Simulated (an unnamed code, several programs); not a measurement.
A 10-atom cell of CsCdBr3 started from a crystallographic database, relaxed with PBE in the unnamed code (plane waves, PAW): space group P6_3/mmc (No. 194), hexagonal; conventional cell a = 7.900 Å, c = 6.913 Å, 37.37 Å³ an atom. Cs is surrounded by 12 Br at 3.95–4.17 Å; Cd is surrounded by 6 Br at 2.82 Å; Br is surrounded by 2 Cd at 2.82 Å and 4 Cs at 3.95–4.17 Å. The cell was then scaled with its shape and fractional coordinates held, which makes it stiffer than a relaxed compression. The values are computed, spin-unpolarised, and not measurements.

```csv
V (Å³/atom),E (meV/atom)
35.126,10.94
37.368,0.00
38.489,2.19
39.610,8.40
```

(1) Pass a cubic E = c₀ + c₁u + c₂u² + c₃u³, with u = V − 37.648 Å³, through these points.

(2) Where is the minimum, and what bulk modulus follows?

(3) Predict the energy and the pressure at the withheld volume, 36.247 Å³.

Answers

(1) c₀ = 0.13, c₁ = +0.973, c₂ = 1.843, c₃ = -0.0964 (meV and Å³).

(2) dE/du = 0 at u = -0.259, so V₀ = 37.39 Å³. B = V₀ d²E/dV² = 37.39 × (2c₂ + 6c₃u) = 37.39 × 3.835 = 143 meV/Å³, and 1 meV/Å³ is 0.16022 GPa: 23 GPa. A third-order Birch-Murnaghan fit to all five points gives 37.38 Å³ and 23 GPa.

(3) With u = -1.401: E ≈ 2.65 meV and P = −dE/dV ≈ +0.76 GPa. The run gives 2.61 meV and, from its stress, +0.76 GPa.

Cost: 5 of the runs behind this (PBE single point; inputs of 10 atoms) needed 15 to 17 s of wall time each (median 16 s), on 2 threads of Arm Neoverse V2. Launch command: `dft run input.yaml --threads 2 --pin off --max-ram 3686MiB --backend cpu --events-out ev --progress --plain --runs-dir out`. The hosts were shared with other jobs. The unnamed code was a development build.
